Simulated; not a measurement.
OsSb2: how the free axis answers a strain

OsSb2, Pnnm, a = 5.918 Å, b = 6.649 Å, c = 3.188 Å. The structure is a COD entry; whether it is the stable form wasn't checked. The program: LDA, PAW, 420 eV, Γ-centred 6×6×12 mesh on 6 atoms, Gaussian smearing 0.02 eV; no spin polarisation. Series: biaxial strain in the a-b plane, c and atoms relaxed; x is the strain in per cent. y is the change of c in per cent of 3.188 Å.

| x (%) | y (%) |
| --- | --- |
| -6.0 | 6.33 |
| -4.0 | 3.30 |
| -2.0 | ? |
| 0.0 | 0.00 |
| 2.0 | -1.07 |
| 4.0 | -1.91 |
| 6.0 | -2.61 |

Problem. Fit y = c1 x + c2 x² to the other rows, say what c1 measures, and predict the missing y.

Solution. Least squares on the rows shown. y = −0.7132 x + 0.05051 x². With no stress along c, c1 = −(C13 + C23)/C33 = -0.713. With a term in x³ added, the coefficient of x becomes -0.5879, 18 % less, which shows how far this figure hangs on the form. At x = -2.0 the fit asked for gives 1.63 %. The run gave 1.38 %, so the fit is 0.25 % too high, within twice the rms miss on the fitted rows (0.22 %).

Where the gap has closed, the smearing of 0.02 eV or less is narrow for a metal on this mesh. Spin–orbit coupling is left out, which can shift energies with elements as heavy as these.

Cost: 13 of the runs behind this (inputs of 6 atoms) needed 46 s to 3.4 min of wall time each (median 2 min), on one thread of Arm Neoverse V1 or Intel Xeon Platinum 8488C (Sapphire Rapids). For example: LDA single point, 46 s; LDA cell relaxation (6 runs), 2.2 to 3.4 min each. Each time covers all that its run computed. The hosts were shared, so the times are rough. The program was a development build.
